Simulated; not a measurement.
**Calculated ⁷³Ge NMR of the central transition for GeH₄**

Cell: a measured structure from the Crystallography Open Database (COD), its atoms then relaxed with PBE in this cell.

```
Ge H
1.0
     4.53932    0.00000    0.00000
     0.00000    7.35565    0.00000
     0.00000    0.00000    8.15934
Ge H
4 16
Direct
  0.34997 0.49127 0.35630
  0.84997 0.00873 0.64370
  0.65003 0.99127 0.14370
  0.15003 0.50873 0.85630
  0.11622 0.63680 0.32188
  0.61622 0.86320 0.67812
  0.88378 0.13680 0.17812
  0.38378 0.36320 0.82188
  0.19788 0.31336 0.40566
  0.69788 0.18664 0.59434
  0.80212 0.81336 0.09434
  0.30212 0.68664 0.90566
  0.53506 0.45956 0.20133
  0.03506 0.04044 0.79867
  0.46494 0.95956 0.29867
  0.96494 0.54044 0.70133
  0.55270 0.55473 0.49559
  0.05270 0.94527 0.50441
  0.44730 0.05473 0.00441
  0.94730 0.44527 0.99559
```

Atoms are numbered from 1 in the order listed; like atoms form one site, named after its first atom.

Method: Kohn–Sham DFT, PBE, plane waves and PAW, scalar-relativistic, 420 eV cutoff, Γ-centred 6×4×4 k-points, Fermi–Dirac smearing 0.02 eV.

⁷³Ge has I = 9/2 and Q = -196.0 mb (Pyykkö 2018); at 11.7 T its Larmor frequency is ν₀ = 17.4 MHz. Only the quadrupole interaction is simulated: positions count from each site's isotropic chemical shift, and J coupling is left out, as are shift anisotropy and dipolar coupling, which fast spinning averages.

Simulated pattern of one Ge site (fast magic-angle spinning, Gaussian broadening 0.03 kHz):

```json
{"offset (kHz)": "-0.8592", "height": "0"}
{"offset (kHz)": "-0.8203", "height": "4"}
{"offset (kHz)": "-0.7814", "height": "8"}
{"offset (kHz)": "-0.7425", "height": "10"}
{"offset (kHz)": "-0.7036", "height": "19"}
{"offset (kHz)": "-0.6647", "height": "23"}
{"offset (kHz)": "-0.6258", "height": "25"}
{"offset (kHz)": "-0.5869", "height": "27"}
{"offset (kHz)": "-0.5480", "height": "30"}
{"offset (kHz)": "-0.5091", "height": "34"}
{"offset (kHz)": "-0.4702", "height": "49"}
{"offset (kHz)": "-0.4313", "height": "100"}
{"offset (kHz)": "-0.3924", "height": "82"}
{"offset (kHz)": "-0.3535", "height": "79"}
{"offset (kHz)": "-0.3146", "height": "90"}
{"offset (kHz)": "-0.2757", "height": "69"}
{"offset (kHz)": "-0.2369", "height": "55"}
{"offset (kHz)": "-0.1980", "height": "48"}
{"offset (kHz)": "-0.1591", "height": "43"}
{"offset (kHz)": "-0.1202", "height": "39"}
{"offset (kHz)": "-0.0813", "height": "36"}
{"offset (kHz)": "-0.0424", "height": "33"}
{"offset (kHz)": "-0.0035", "height": "12"}
{"offset (kHz)": "0.0354", "height": "0"}
```

**Question.** Which |C_Q| and η does the pattern imply?

**Answer.** The pattern spans 0.811 kHz before broadening and its centre of gravity is at -0.353 kHz, which fixes P_Q; the places of the horns and steps fix η. That gives P_Q = 2.11 MHz, |C_Q| = 1.95 MHz and η = 0.70. The sign of C_Q can't be read from the pattern.

A run of the calculation behind this (20 atoms in its input) took 82 s (wall time) on one thread of Intel Xeon 6975P-C (Granite Rapids). Launch command: `dft run input.yaml --threads 1 --pin off --max-ram 2560MiB --backend cpu --events-out ev --progress --plain --runs-dir out`. The host was shared, and the program was a development build.
